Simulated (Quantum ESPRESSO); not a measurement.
# AgI (Fm-3m) in Quantum ESPRESSO: single point with PBE

Aim: the single point of AgI with PBE.

Everything below comes from runs of Quantum ESPRESSO 7.5. Logs are shortened: lines on timing, memory, paths and dates and some standing lists are left out, and cuts for length are marked.

**1. Starting point**

The structure is cubic, space group Fm-3m (No. 225). The conventional cell has a = 6.169 Å, b = 6.169 Å, c = 6.169 Å, α = 90.00°, β = 90.00°, γ = 90.00°. I (site symmetry m-3m) is surrounded by 6 Ag at 3.08 Å. Ag (site symmetry m-3m) is surrounded by 6 I at 3.08 Å.

Measurements of this composition are mostly on another form, of space group No. 229.

**2. Single point, PBE**

Input file run.py:

```python
import numpy as np
from ase.calculators.espresso import Espresso, EspressoProfile
from ase.io import read

atoms = read('AgI.cif')

input_data = {
    'control': {'calculation': 'scf', 'prefix': 'pwscf', 'outdir': './tmp', 'tprnfor': True, 'tstress': True, 'disk_io': 'nowf'},
    'system': {'ecutwfc': 60.0, 'ecutrho': 440.0, 'nbnd': 20, 'occupations': 'smearing', 'smearing': 'fd', 'degauss': 0.00367493},
    'electrons': {'conv_thr': 4e-10, 'electron_maxstep': 120, 'mixing_beta': 0.5},
}
pseudopotentials = {'I': 'I.pbe-n-kjpaw_psl.0.2.UPF', 'Ag': 'Ag_ONCV_PBE-1.0.oncvpsp.upf'}
profile = EspressoProfile(command='pw.x', pseudo_dir='pseudo')
atoms.calc = Espresso(profile=profile, input_data=input_data, pseudopotentials=pseudopotentials, kpts=(8, 8, 8), koffset=(0, 0, 0))

print(f'energy {atoms.get_potential_energy():.8f} eV')
print('forces (eV/A)')
print(np.round(atoms.get_forces(), 6))
print('stress (eV/A^3, Voigt)')
print(np.round(atoms.get_stress(), 8))
print(f'Fermi level {atoms.calc.get_fermi_level():.4f} eV')
```

Input file AgI.cif:

```cif
data_AgI
_cell_length_a 4.36214173
_cell_length_b 4.36214173
_cell_length_c 4.36214173
_cell_angle_alpha 60.00000000
_cell_angle_beta 60.00000000
_cell_angle_gamma 60.00000000
_space_group_name_H-M_alt 'P1'
_space_group_name_Hall 'P 1'
_space_group_IT_number 1
loop_
_space_group_symop_operation_xyz
'x,y,z'
loop_
_atom_site_label
_atom_site_type_symbol
_atom_site_symmetry_multiplicity
_atom_site_Wyckoff_symbol
_atom_site_fract_x
_atom_site_fract_y
_atom_site_fract_z
_atom_site_occupancy
I1 I 1 a 0.5000000000 0.5000000000 0.5000000000 1
Ag1 Ag 1 a 0.0000000000 0.0000000000 0.0000000000 1
```

Potentials or basis: SSSP 1.3 efficiency PBE.

Run with:

```console
$ OMP_NUM_THREADS=1 python run.py
```

Standard output:

```text
energy -9065.04916296 eV
forces (eV/A)
[[ 0.  0.  0.]
 [ 0.  0. -0.]]
stress (eV/A^3, Voigt)
[ 0.00091265  0.00091265  0.00091265  0.         -0.         -0.        ]
Fermi level 7.9522 eV
```

espresso.pwi:

```text
&CONTROL
   calculation      = 'scf'
   tstress          = .true.
   tprnfor          = .true.
   outdir           = './tmp'
   prefix           = 'pwscf'
   disk_io          = 'nowf'
   pseudo_dir       = 'pseudo'
/
&SYSTEM
   nbnd             = 20
   ecutwfc          = 60.0
   ecutrho          = 440.0
   occupations      = 'smearing'
   degauss          = 0.00367493
   smearing         = 'fd'
   ntyp             = 2
   nat              = 2
   ibrav            = 0
/
&ELECTRONS
   electron_maxstep = 120
   conv_thr         = 4e-10
   mixing_beta      = 0.5
/
&IONS
/
&CELL
/
&FCP
/
&RISM
/
ATOMIC_SPECIES
I 126.90447 I.pbe-n-kjpaw_psl.0.2.UPF
Ag 107.8682 Ag_ONCV_PBE-1.0.oncvpsp.upf

K_POINTS automatic
8 8 8  0 0 0

CELL_PARAMETERS angstrom
4.36214173000000 0.00000000000000 0.00000000000000
2.18107086500000 3.77772555308820 0.00000000000000
2.18107086500000 1.25924185102940 3.56167380806716

ATOMIC_POSITIONS angstrom
I 4.3621417300 2.5184837021 1.7808369040  
Ag 0.0000000000 0.0000000000 0.0000000000
```

espresso.pwo:

```text
This program is part of the open-source Quantum ESPRESSO suite
     for quantum simulation of materials; please cite
         "P. Giannozzi et al., J. Phys.:Condens. Matter 21 395502 (2009);
         "P. Giannozzi et al., J. Phys.:Condens. Matter 29 465901 (2017);
         "P. Giannozzi et al., J. Chem. Phys. 152 154105 (2020);
     in publications or presentations arising from this work. More details at

Warning: card &CELL ignored
Warning: card &FCP ignored
Warning: card &RISM ignored

     Message from routine setup:
     using ibrav=0 with symmetry is DISCOURAGED, use correct ibrav instead

     Subspace diagonalization in iterative solution of the eigenvalue problem:
     a serial algorithm will be used

     G-vector sticks info
     --------------------
     sticks:   dense  smooth     PW     G-vecs:    dense   smooth      PW
     Sum        2065    1135    337                61719    24933    4015

     Using Slab Decomposition

     bravais-lattice index     =            0
     lattice parameter (alat)  =       8.2433  a.u.
     unit-cell volume          =     396.0782 (a.u.)^3
     number of atoms/cell      =            2
     number of atomic types    =            2
     number of electrons       =        26.00
     number of Kohn-Sham states=           20
     kinetic-energy cutoff     =      60.0000  Ry
     charge density cutoff     =     440.0000  Ry
     scf convergence threshold =      4.0E-10
     mixing beta               =       0.5000
     number of iterations used =            8  plain     mixing
     Exchange-correlation= PBE
                           (   1   4   3   4   0   0   0)

     celldm(1)=   8.243253  celldm(2)=   0.000000  celldm(3)=   0.000000
     celldm(4)=   0.000000  celldm(5)=   0.000000  celldm(6)=   0.000000

     crystal axes: (cart. coord. in units of alat)
               a(1) = (   1.000000   0.000000   0.000000 )
               a(2) = (   0.500000   0.866025   0.000000 )
               a(3) = (   0.500000   0.288675   0.816497 )

     reciprocal axes: (cart. coord. in units 2 pi/alat)
               b(1) = (  1.000000 -0.577350 -0.408248 )
               b(2) = (  0.000000  1.154701 -0.408248 )
               b(3) = (  0.000000  0.000000  1.224745 )

     PseudoPot. # 1 for I  read from file:
     I.pbe-n-kjpaw_psl.0.2.UPF
     Pseudo is Projector augmented-wave + core cor, Zval =  7.0
     Generated using "atomic" code by A. Dal Corso  v.5.0.99 svn rev. 10869
     Shape of augmentation charge: PSQ
     Using radial grid of 1247 points,  4 beta functions with:
                l(1) =   0
                l(2) =   0
                l(3) =   1
                l(4) =   1
     Q(r) pseudized with 0 coefficients

     PseudoPot. # 2 for Ag read from file:
     Ag_ONCV_PBE-1.0.oncvpsp.upf
     Pseudo is Norm-conserving, Zval = 19.0
     Generated using ONCVPSP code by D. R. Hamann
     Using radial grid of 1398 points,  6 beta functions with:
                l(1) =   0
                l(2) =   0
                l(3) =   1
                l(4) =   1
                l(5) =   2
                l(6) =   2

     atomic species   valence    mass     pseudopotential
     I                 7.00   126.90447     I ( 1.00)
     Ag               19.00   107.86820     Ag( 1.00)

     12 Sym. Ops., with inversion, found

   Cartesian axes

     site n.     atom                  positions (alat units)
         1        I      tau(   1) = (   1.0000000   0.5773503   0.4082483  )
         2        Ag     tau(   2) = (   0.0000000   0.0000000   0.0000000  )

     number of k points=    65  Fermi-Dirac smearing, width (Ry)=  0.0037
                       cart. coord. in units 2pi/alat
        k(    1) = (   0.0000000   0.0000000   0.0000000), wk =   0.0039062
        k(    2) = (   0.0000000   0.0000000   0.1530931), wk =   0.0078125
        k(    3) = (   0.0000000   0.0000000   0.3061862), wk =   0.0078125
        k(    4) = (   0.0000000   0.0000000   0.4592793), wk =   0.0078125
        k(    5) = (   0.0000000   0.0000000  -0.6123724), wk =   0.0039062
        k(    6) = (   0.0000000   0.1443376  -0.0510310), wk =   0.0234375
[... 57 lines left out ...]
        k(   64) = (   0.2500000  -0.5773503  -0.5613414), wk =   0.0468750
        k(   65) = (   0.2500000  -0.5773503  -0.4082483), wk =   0.0234375

     Dense  grid:    61719 G-vectors     FFT dimensions: (  60,  60,  60)

     Smooth grid:    24933 G-vectors     FFT dimensions: (  45,  45,  45)

     Initial potential from superposition of free atoms

     starting charge      25.9996, renormalised to      26.0000
     Starting wfcs are   14 randomized atomic wfcs +    6 random wfcs
     Checking if some PAW data can be deallocated...

     Self-consistent Calculation

     iteration #  1     ecut=    60.00 Ry     beta= 0.50
     Davidson diagonalization with overlap
     ethr =  1.00E-02,  avg # of iterations =  5.4

     Threshold (ethr) on eigenvalues was too large:
     Diagonalizing with lowered threshold

     Davidson diagonalization with overlap
     ethr =  5.25E-04,  avg # of iterations =  1.6

     total energy              =    -666.22806597 Ry
     estimated scf accuracy    <       0.13546581 Ry

     iteration #  2     ecut=    60.00 Ry     beta= 0.50
     Davidson diagonalization with overlap
     ethr =  5.21E-04,  avg # of iterations =  2.4

     total energy              =    -666.26583379 Ry
     estimated scf accuracy    <       0.01690770 Ry

     iteration #  3     ecut=    60.00 Ry     beta= 0.50
     Davidson diagonalization with overlap
     ethr =  6.50E-05,  avg # of iterations =  2.8

     total energy              =    -666.26874423 Ry
     estimated scf accuracy    <       0.00096574 Ry

     iteration #  4     ecut=    60.00 Ry     beta= 0.50
     Davidson diagonalization with overlap
     ethr =  3.71E-06,  avg # of iterations =  3.2

     total energy              =    -666.26887897 Ry
     estimated scf accuracy    <       0.00001855 Ry

     iteration #  5     ecut=    60.00 Ry     beta= 0.50
     Davidson diagonalization with overlap
     ethr =  7.13E-08,  avg # of iterations =  2.5
[... 15 lines left out ...]
     total energy              =    -666.26888271 Ry
     estimated scf accuracy    <       0.00000010 Ry

     iteration #  8     ecut=    60.00 Ry     beta= 0.50
     Davidson diagonalization with overlap
     ethr =  3.78E-10,  avg # of iterations =  2.0

     total energy              =    -666.26888274 Ry
     estimated scf accuracy    <          6.2E-09 Ry

     iteration #  9     ecut=    60.00 Ry     beta= 0.50
     Davidson diagonalization with overlap
     ethr =  2.39E-11,  avg # of iterations =  2.8

     total energy              =    -666.26888274 Ry
     estimated scf accuracy    <          9.1E-10 Ry

     iteration # 10     ecut=    60.00 Ry     beta= 0.50
     Davidson diagonalization with overlap
     ethr =  3.51E-12,  avg # of iterations =  2.0

     End of self-consistent calculation

          k = 0.0000 0.0000 0.0000 (  3119 PWs)   bands (ev):

   -83.0991 -46.5704 -46.5704 -46.5704  -5.2144   4.3989   4.3989   4.4492
     4.4492   4.4492   6.2933   6.2933   6.2933   8.5599  15.6893  15.6893
    15.6893  17.2388  17.2398  17.2398

          k = 0.0000 0.0000 0.1531 (  3101 PWs)   bands (ev):

   -83.0991 -46.5705 -46.5704 -46.5704  -5.1432   4.2352   4.2352   4.3488
     4.4740   4.4740   5.6128   6.5132   6.5132   9.4086  14.6840  15.4002
    15.4002  16.5139  16.5139  16.9531

          k = 0.0000 0.0000 0.3062 (  3104 PWs)   bands (ev):

   -83.0991 -46.5707 -46.5704 -46.5704  -4.9605   3.7766   3.9227   3.9227
     4.5453   4.5453   5.0461   6.9638   6.9638  10.5861  13.6604  14.2196
    14.2196  16.7791  17.0301  17.0301

          k = 0.0000 0.0000 0.4593 (  3109 PWs)   bands (ev):

   -83.0991 -46.5708 -46.5705 -46.5705  -4.7592   3.0276   3.6789   3.6789
     4.6192   4.6192   4.9767   7.3705   7.3705  11.0076  13.2785  13.2785
    13.4091  17.3802  18.1407  18.1407

          k = 0.0000 0.0000-0.6124 (  3100 PWs)   bands (ev):

   -83.0991 -46.5709 -46.5705 -46.5705  -4.6691   2.7250   3.5903   3.5903
     4.6505   4.6505   4.9838   7.5371   7.5371  10.9702  12.9283  12.9283
    13.4726  18.2962  19.0077  19.0077
[... 339 lines left out ...]
   -83.0991 -46.5708 -46.5706 -46.5705  -4.6252   3.1196   3.7010   3.7174
     4.6289   4.6597   4.9636   6.2222   6.8297  11.1303  12.2718  14.2179
    14.9056  17.9093  18.1425  20.1596

          k = 0.2500-0.5774 0.5103 (  3114 PWs)   bands (ev):

   -83.0991 -46.5708 -46.5707 -46.5705  -4.6103   3.3381   3.7260   3.9464
     4.6592   4.6603   5.1769   5.2618   6.5560  10.8400  12.9126  14.4762
    14.8694  17.9215  18.1024  20.8971

          k = 0.2500-0.5774-0.5613 (  3118 PWs)   bands (ev):

   -83.0991 -46.5708 -46.5707 -46.5706  -4.5991   3.5395   3.7881   3.9423
     4.6493   4.6931   4.9620   5.4639   6.0832  10.2314  13.4906  14.4134
    15.3501  17.7006  19.1057  20.6873

          k = 0.2500-0.5774-0.4082 (  3108 PWs)   bands (ev):

   -83.0991 -46.5708 -46.5707 -46.5706  -4.5942   3.6700   3.8210   3.9081
     4.6058   4.6889   4.9859   5.2075   6.3110   9.6673  13.5875  15.4460
    15.5330  16.8160  18.7865  21.3998

     the Fermi energy is     7.9522 ev

!    total energy              =    -666.26888274 Ry
     estimated scf accuracy    <          8.6E-12 Ry
     smearing contrib. (-TS)   =      -0.00000124 Ry
     internal energy E=F+TS    =    -666.26888150 Ry

     The total energy is F=E-TS. E is the sum of the following terms:
     one-electron contribution =    -196.88537014 Ry
     hartree contribution      =     106.11988938 Ry
     xc contribution           =     -68.86570666 Ry
     ewald contribution        =    -186.11377810 Ry
     one-center paw contrib.   =    -320.52391599 Ry

     convergence has been achieved in  10 iterations

     Forces acting on atoms (cartesian axes, Ry/au):

     atom    1 type  1   force =     0.00000000    0.00000000    0.00000000
     atom    2 type  2   force =     0.00000000    0.00000000   -0.00000000

     Total force =     0.000000     Total SCF correction =     0.000000

     Computing stress (Cartesian axis) and pressure

          total   stress  (Ry/bohr**3)                   (kbar)     P=       -1.46
  -0.00000994   0.00000000   0.00000000           -1.46        0.00        0.00
   0.00000000  -0.00000994  -0.00000000            0.00       -1.46       -0.00
  -0.00000000  -0.00000000  -0.00000994           -0.00       -0.00       -1.46

=------------------------------------------------------------------------------=
   JOB DONE.
=------------------------------------------------------------------------------=
```

It took 72 s on 1 thread of Intel Xeon Platinum 8488C (Sapphire Rapids), shared host; peak memory 0.2 GiB.

What came out:

```
Free energy            : -9065.0500 eV
Pressure               : -0.1 GPa
Band gap on the k mesh : 0.74 eV, indirect (least direct gap 2.27 eV)
```

Caveat: spin-orbit coupling is left out, which moves the levels of the heavy elements.

**3. The reference run**

An earlier run on the cell as given: functional PBE; potentials or basis SSSP 1.3 efficiency PBE; cutoff 816 eV; density cutoff 5987 eV; k mesh 8 × 8 × 8; occupations fermi-dirac, width 0.05 eV; no spin polarisation.

* Pressure: -0.1 GPa
* Band gap on the k mesh: 0.74 eV, indirect (least direct gap 2.27 eV)
